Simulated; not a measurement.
RbMgH₃: Electrostatic potentials at the Mg nuclei

Cell: a Materials Project structure (computed, not necessarily an observed phase), atoms as given.

```
CELL_PARAMETERS angstrom
5.88670 0.00000 0.00000
-2.94335 5.09803 0.00000
0.00000 0.00000 14.28386
ATOMIC_POSITIONS crystal
Rb 0.00000 0.00000 0.25000
Rb 0.00000 0.00000 0.75000
Rb 0.66667 0.33333 0.90451
Rb 0.33333 0.66667 0.40451
Rb 0.33333 0.66667 0.09549
Rb 0.66667 0.33333 0.59549
Mg 0.66667 0.33333 0.34586
Mg 0.33333 0.66667 0.84586
Mg 0.33333 0.66667 0.65414
Mg 0.66667 0.33333 0.15414
Mg 0.00000 0.00000 0.00000
Mg 0.00000 0.00000 0.50000
H 0.95218 0.47609 0.25000
H 0.47609 0.95218 0.75000
H 0.47609 0.52391 0.75000
H 0.52391 0.47609 0.25000
H 0.52391 0.04782 0.25000
H 0.04782 0.52391 0.75000
H 0.83390 0.66779 0.42015
H 0.33221 0.16610 0.42015
H 0.83390 0.16610 0.42015
H 0.16610 0.83390 0.92015
H 0.66779 0.83390 0.57985
H 0.16610 0.33221 0.92015
H 0.33221 0.16610 0.07985
H 0.16610 0.33221 0.57985
H 0.16610 0.83390 0.57985
H 0.83390 0.16610 0.07985
H 0.83390 0.66779 0.07985
H 0.66779 0.83390 0.92015
```

Sites (sets of like atoms) are named by element and the number of their first atom in this list.

Computed with an electronic-structure code: DFT, PBE, plane waves and PAW, scalar-relativistic, 420 eV cutoff, Γ-centred 6×6×2 k-points, Fermi–Dirac smearing 0.02 eV.

The potential at a nucleus is that of all electrons and the other nuclei. A higher potential binds the core electrons more strongly, so differences between sites of one element are the initial-state part of core-level shifts.

Question: Rank the Mg sites by the potential at the nucleus, lowest first, and give each against the lowest.
A. atom 7: 6 H at 2.00–2.01 Å
B. atom 11: 6 H at 2.04 Å

Answer: A (0.00 V), B (0.45 V).

Cost: a run of the calculation behind this (30 atoms in its input) took 26 s of wall time on one thread of Intel Xeon 6975P-C (Granite Rapids), with a peak memory of 0.91 GiB. Launch command: `dft run input.yaml --threads 1 --pin off --max-ram 2560MiB --backend cpu --events-out ev --progress --plain --runs-dir out`. The host was shared, so the time is rough. The program was a development build.
